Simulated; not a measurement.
# In: the effect of functional

In:

```
CELL_PARAMETERS angstrom
-1.62547 1.62547 2.47370
1.62547 -1.62547 2.47370
1.62547 1.62547 -2.47370
ATOMIC_POSITIONS crystal
In 0.00000 0.00000 0.00000
```

Alike in all runs:

```yaml
Program: an electronic-structure code
Task: band structure
Potentials_or_basis: all-electron LAPW, scalar-relativistic
Cutoff: 179 eV (chosen from the basis error)
Basis_error_allowed: 0.001 eV/atom
k_mesh: 11 × 11 × 11
Occupations: fermi-dirac, width 0.05 eV
Spin: no spin polarisation
```

| functional | pressure (GPa) |
| --- | --- |
| PBEsol | ? |
| LDA | -2.5 |
| r2SCAN | 0.2 |

Q: What does the run with functional PBEsol give?

A: Pressure -0.9 GPa.

Runs at the PBE level aren't shown here.

Time and hardware: 3 timed runs behind this took 6.9 to 7.1 s of wall time each, on one thread of Intel Xeon 6975P-C (Granite Rapids) or Intel Xeon Platinum 8488C (Sapphire Rapids). Shared hosts; development build.
